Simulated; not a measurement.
Al2Cu: the effect of functional

Crystal: Al2Cu.

```
Cu Al
1.0
    -2.03034    2.03034    2.85109
     2.03034   -2.03034    2.85109
     2.03034    2.03034   -2.85109
Cu Al
1 2
Cartesian
  0.0000 0.0000 2.8511
  2.0303 0.0000 1.4255
  0.0000 2.0303 1.4255
```

The cell comes from a database or a generator and needn't be the stable form of this composition.

Alike in all runs:

```yaml
Program: an electronic-structure code
Task: band structure
Potentials_or_basis: all-electron LAPW, scalar-relativistic
Basis_error_allowed: 0.002 eV/atom
k_mesh: 9 × 9 × 9
Occupations: fermi-dirac, width 0.05 eV
Spin: no spin polarisation
```

| functional | cutoff | pressure (GPa) |
| --- | --- | --- |
| PBEsol | 239 eV (chosen from the basis error) | -0.1 |
| LDA | 240 eV (chosen from the basis error) | ? |
| r2SCAN | 239 eV (chosen from the basis error) | 0.4 |

What does the run with functional LDA give?

Pressure -3.2 GPa.

Wall times with 3 atoms in the input: LDA band structure, 12 s; PBEsol band structure, 13 s; r2SCAN band structure, 15 s. They ran on 2 threads of Arm Neoverse V2. This isn't a like-for-like benchmark. The hosts were shared, so the times are rough. The program was a development build.
